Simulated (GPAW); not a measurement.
# CaSi3Ir (I4mm) in GPAW: single point with PBE

Aim: the single point of CaSi3Ir with PBE.

All numbers are computed with GPAW 26.7.0; they aren't measurements. Logs are shortened: lines on timing, memory, paths and dates and some standing lists are left out, and cuts for length are marked. The log counts tension as positive stress, the text compression.

## Step 1: The crystal as given

Symmetry: I4mm, No. 107, tetragonal system. The conventional cell has a = 4.189 Å, b = 4.189 Å, c = 9.887 Å, α = 90.00°, β = 90.00°, γ = 90.00°. Ir (site symmetry 4mm) is surrounded by 5 Si at 2.35 to 2.37 Å. Ca (site symmetry 4mm) has 12 Si at 3.10 to 3.31 Å and 5 Ir at 3.30 to 3.49 Å as nearest neighbours. Si (site symmetry 2mm) is surrounded by 2 Ir at 2.37 Å and 2 Si at 2.57 Å. Around Si (site symmetry 4mm) lie 1 Ir at 2.35 Å and 4 Si at 2.57 Å.

The cell is a database's computed one.

## Step 2: Single point, PBE

run.py

```python
from ase import Atoms
from ase.dft.bandgap import bandgap
from ase.io import write
from ase.units import GPa
from gpaw import GPAW, PW

atoms = Atoms(['Ir', 'Ca', 'Si', 'Si', 'Si'],
              cell=[[-2.0945033, 2.0945033, 4.94328244],
                    [2.0945033, -2.0945033, 4.94328244],
                    [2.0945033, 2.0945033, -4.94328244]],
              scaled_positions=[[0.64711824, 0.64711824, 0.0],
                                [0.99997465, 0.99997465, 0.0],
                                [0.75904259, 0.25904259, 0.5],
                                [0.25904259, 0.75904259, 0.5],
                                [0.40895194, 0.40895194, 0.0]],
              pbc=True)

calc = GPAW(mode=PW(600),
            xc='PBE',
            kpts={'size': (7, 7, 7), 'gamma': True},
            occupations={'name': 'fermi-dirac', 'width': 0.05},
            nbands=34,
            convergence={'density': 1e-05, 'energy': 1e-05},
            maxiter=150,
            txt='gpaw.txt')
atoms.calc = calc
energy = atoms.get_potential_energy()
forces = atoms.get_forces()
stress = atoms.get_stress()
calc.write('gs.gpw')
write('result.traj', atoms)
print(f'Energy: {energy:.6f} eV')
print('Forces (eV/A):')
print(forces.round(4))
print('Stress (GPa):', (stress / GPa).round(3))
print('Fermi level:', round(calc.get_fermi_level(), 4), 'eV')
print(f'Gap: {bandgap(calc)[0]:.4f} eV, direct: {bandgap(calc, direct=True)[0]:.4f} eV')
```

Potentials or basis: GPAW PAW data sets (gpaw-data 1.2.1), pw.

Run with:

```console
$ OMP_NUM_THREADS=1 python run.py
```

gpaw.txt:

```text
__  _  _
 | _ |_)|_||  |
 |__||  | ||/\| - 26.7.0

Input parameters:
  mode=PW(ecut=600.0),
  convergence={'density': 1e-05, 'energy': 1e-05},
  kpts=MonkhorstPack(size=(7, 7, 7), gamma=True),
  maxiter=150,
  nbands=34,
  occupations=Occupations(name='fermi-dirac', width=0.05),
  xc=XC(name='PBE')

Diagonalizing LCAO Hamiltonian
Converting LCAO to pw mode

       Ca

       Ir

       Si
         Si
            Si

Atoms  # Å, Bohr magnetons
|   | symbol |         x |         y |        z |    initial magnetic moments |
|---|--------|-----------|-----------|----------|-----------------------------|
| 0 |     Ir |  0.000000 | -0.000000 | 6.397776 | ( 0.0000,  0.0000,  0.0000) |
| 1 |     Ca |  0.000000 | -0.000000 | 9.886314 | ( 0.0000,  0.0000,  0.0000) |
| 2 |     Si |  0.000000 |  2.094503 | 2.561041 | ( 0.0000,  0.0000,  0.0000) |
| 3 |     Si |  2.094503 |  0.000000 | 2.561041 | ( 0.0000,  0.0000,  0.0000) |
| 4 |     Si | -0.000000 |  0.000000 | 4.043130 | ( 0.0000,  0.0000,  0.0000) |

Unit cell  # Å
| periodic |         x |         y |         z |  lengths |     angles |
|----------|-----------|-----------|-----------|----------|------------|
|      yes | -2.094503 |  2.094503 |  4.943282 | 5.762806 | 137.375305 |
|      yes |  2.094503 | -2.094503 |  4.943282 | 5.762806 | 137.375305 |
|      yes |  2.094503 |  2.094503 | -4.943282 | 5.762806 |  61.861108 |

Number of symmetries: 8
Symmetry operations  # r_c * U_cc + t_c -> r_c
|   | kind |            matrix            |
|---|------|------------------------------|
| 0 |  σ   |  1, 1, 1,  0, 0,-1,  0,-1, 0 |
| 1 |  C4  |  1, 1, 1,  0, 0,-1, -1, 0, 0 |
| 2 |  E   |  1, 0, 0,  0, 1, 0,  0, 0, 1 |
| 3 |  σ   |  1, 0, 0,  0, 1, 0, -1,-1,-1 |
| 4 |  σ   |  0, 1, 0,  1, 0, 0,  0, 0, 1 |
| 5 |  C2  |  0, 1, 0,  1, 0, 0, -1,-1,-1 |
| 6 |  C4  |  0, 0,-1,  1, 1, 1,  0,-1, 0 |
| 7 |  σ   |  0, 0,-1,  1, 1, 1, -1, 0, 0 |

BZ-sampling:
  Number of BZ points: 343
  Number of IBZ points: 40

  Monkhorst-Pack size: [7, 7, 7]
  Monkhorst-Pack shift: [0, 0, 0]

K-points  # in reciprocal-cell coordinates
|     |                                coordinates |     weight |
|-----|--------------------------------------------|------------|
|   0 | (  0.00000000,   0.00000000,   0.00000000) | 0.00291545 |
|   1 | (  0.14285714,  -0.14285714,   0.00000000) | 0.01166181 |
|   2 | (  0.14285714,  -0.14285714,   0.14285714) | 0.01166181 |
|   3 | (  0.14285714,   0.00000000,   0.00000000) | 0.02332362 |
|   4 | (  0.14285714,   0.14285714,  -0.14285714) | 0.00583090 |
|   5 | (  0.28571429,  -0.28571429,   0.00000000) | 0.01166181 |
|   6 | (  0.28571429,  -0.28571429,   0.14285714) | 0.02332362 |
|   7 | (  0.28571429,  -0.28571429,   0.28571429) | 0.01166181 |
|   8 | (  0.28571429,  -0.14285714,   0.00000000) | 0.04664723 |
|   9 | (  0.28571429,  -0.14285714,   0.14285714) | 0.02332362 |
| ... |                                            |            |
|  39 | (  0.42857143,   0.42857143,   0.42857143) | 0.02332362 |

Plane wave coefficients: 2967
Cutoff: 600.0 eV

Spin-components: 1 (collinear spins)
Bands:           34
Projectors:      26
Spin-degeneracy: 2
Datatype:        complex128

Parallelization:
  kpt:    1
  domain: 1
  band:   1

Density:
  Valence electrons: 37.0
  Components: 1
  Grid points: [35 35 35]
  Charge: 0.0  # |e|

Potential:
  Grid points: [35 35 35]

species:
  Ir:
    name:    Iridium
    Z:       77.0
    valence: 15
    core:    62
    charge:  0.0  # [|e|]
    compensation charges:
      type: gauss
      rc: 0.40  # [Å]
      lmax: 2
    cutoffs:
      filter: 2.40  # [Å]
      core: 2.36  # [Å]
    projectors
    | kind |    occ | energy [eV] | rcut [Å] |
    |------|--------|-------------|----------|
    |   6s |  2.000 |      -6.307 |    1.296 |
    |   5p |  6.000 |     -54.741 |    1.328 |
    |   6p |  0.000 |      -1.224 |    1.328 |
    |   5d |  7.000 |      -7.169 |    1.286 |
    |    s |        |      20.905 |    1.296 |
    |    d |        |      20.043 |    1.286 |

    Using partial waves for Ir as LCAO basis

  Ca:
    name:    Calcium
    Z:       20.0
    valence: 10
    core:    10
    charge:  0.0  # [|e|]
    compensation charges:
      type: gauss
      rc: 0.37  # [Å]
      lmax: 2
    cutoffs:
      filter: 2.10  # [Å]
      core: 1.17  # [Å]
    projectors
    | kind |    occ | energy [eV] | rcut [Å] |
    |------|--------|-------------|----------|
    |   3s |  2.000 |     -47.086 |    1.175 |
    |   4s |  2.000 |      -3.766 |    1.175 |
    |   3p |  6.000 |     -28.008 |    1.154 |
    |    p |        |      -0.797 |    1.154 |
    |    d |        |       0.000 |    0.937 |

    Using partial waves for Ca as LCAO basis

  Si:
    name:    Silicon
    Z:       14.0
    valence: 4
    core:    10
    charge:  0.0  # [|e|]
    compensation charges:
      type: gauss
      rc: 0.33  # [Å]
      lmax: 2
    cutoffs:
      filter: 1.86  # [Å]
      core: 2.06  # [Å]
    projectors
    | kind |    occ | energy [eV] | rcut [Å] |
    |------|--------|-------------|----------|
    |   3s |  2.000 |     -10.812 |    1.058 |
    |   3p |  2.000 |      -4.081 |    1.058 |
    |    s |        |      16.399 |    1.058 |
    |    p |        |      23.130 |    1.058 |
    |    d |        |       0.000 |    1.058 |

    Using partial waves for Si as LCAO basis

Reference energy: -526654.751318  # eV

eigensolver:
  PPCG
  Converge bands: occupied
  niter=2

density mixing:
  MSR1-Mixer
  Pratt-step length: 0.05
  Maximum mixing coefficient: 0.75
  Old densities: 10
  SVD Regularization: 0.005
  Good broyden scale: 1.0
  Trust region scale: 1.0
  Backstep threshold: 4.0
  History deletion threshold: 6.0
  Fourier metric: weight=20.0, sigma=0.015

occupation numbers:
  Fermi-Dirac:
    width: 0.0500  # eV

poisson solver:
  ecut: 4800.0  # eV

xc functional:
  name: PBE with 2 nearest neighbor stencil

convergence criteria:
- Maximum integral of absolute [dens]ity change: 1e-05 electrons / valence electron
- Maximum [total energy] change in last 3 cyles: 1e-05 eV / valence electron
- Maximum integral of absolute [eigenst]ate change: 4e-08 eV^2 / valence electron
maximum number of iterations: 150

SCF iterations
|iter     | |      energy | eigst |  dens |
|---------|-|-------------|-------|-------|
|iter:   1| |  -30.484026 | +0.52 |       |
|iter:   2| |  -30.725849 | -1.09 | -1.24 |
|iter:   3| |  -30.742249 | -2.46 | -1.28 |
|iter:   4| |  -30.722264 | -2.61 | -1.49 |
|iter:   5| |  -30.684083 | -3.32 | -1.83 |
|iter:   6| |  -30.668973 | -3.33 | -2.09 |
|iter:   7| |  -30.666101 | -4.16 | -2.46 |
|iter:   8| |  -30.666036 | -5.36 | -2.87 |
|iter:   9| |  -30.666024c| -5.85 | -3.31 |
|iter:  10| |  -30.666023c| -7.61c| -4.12 |
|iter:  11| |  -30.666023c| -7.61c| -4.60 |
|iter:  12| |  -30.666023c| -8.17c| -5.13c|

Converged in 12 steps
Energy contributions relative to reference atoms: (reference = -526654.751318)

Energy contributions:
  Kinetic:          28.576901
  Coulomb:         -21.307832
  Zero:             -0.808725
  External:          0.000000
  Xc:              -37.118020
  Entropy:          -0.016695
  Spinorbit:         0.000000
  ----------------------------
  Free energy:     -30.674370
  Extrapolated:    -30.666023

dipole moment: (-19.070060, -19.070060, 79.011004)  # |e|*Ang

Fermi level: 8.378
Eigenvalues  # (at kpt = [0.000, 0.000, 0.000])
| band index |      eig [eV] | occ [0-2] |
|------------|---------------|-----------|
|          0 |       -40.654 |     2.000 |
|        ... |               |           |
|         10 |         3.311 |     2.000 |
|         11 |         3.311 |     2.000 |
|         12 |         4.222 |     2.000 |
|         13 |         5.616 |     2.000 |
|         14 |         5.832 |     2.000 |
|         15 |         6.017 |     2.000 |
[... 8 lines left out ...]
|         24 |        12.831 |     0.000 |
|         25 |        13.289 |     0.000 |
|        ... |               |           |
|         33 |        17.920 |     0.000 |

No gap
No difference between direct/indirect transitions

Forces  # eV/Ang
|        x |        y |        z |
|----------|----------|----------|
|  0.00000 |  0.00000 | -0.13962 |  # Ir   0
|  0.00000 |  0.00000 | -0.01611 |  # Ca   1
|  0.00000 | -0.00000 |  0.06485 |  # Si   2
| -0.00000 |  0.00000 |  0.06485 |  # Si   3
| -0.00000 | -0.00000 |  0.02592 |  # Si   4

Stress tensor  # eV/Ang^3
|         x |         y |         z |
|-----------|-----------|-----------|
| -0.014485 | -0.000000 | -0.000000 |
| -0.000000 | -0.014485 | -0.000000 |
| -0.000000 | -0.000000 | -0.013893 |

# Writing to gs.gpw (mode='')
```

Wall time 2.7 min (1 thread of Arm Neoverse V1, shared host); peak memory 0.28 GiB.

Results:

- Free energy: -30.6744 eV
- Pressure: 2.3 GPa
- Largest force: 0.140 eV/Å
- Band gap on the k mesh: none (metal or under the smearing width)

Forces on the atoms (eV/Å):
```
Ir   0.000  0.000 -0.140
Ca   0.000  0.000 -0.016
Si   0.000  0.000  0.065
Si   0.000  0.000  0.065
Si   0.000  0.000  0.026
```

Levels at points of the mesh, in eV from the Fermi level:
| k point | band 17 | band 18 | band 19 | band 20 | band 21 | band 22 |
| --- | --- | --- | --- | --- | --- | --- |
| (0.00, 0.00, 0.00) | -1.15 | -1.15 | 0.60 | 0.60 | 0.88 | 3.06 |

Caveat: the density grid can change from cell to cell, which puts small steps into energies and stress. Spin-orbit coupling is left out, which matters for the levels of Ir.
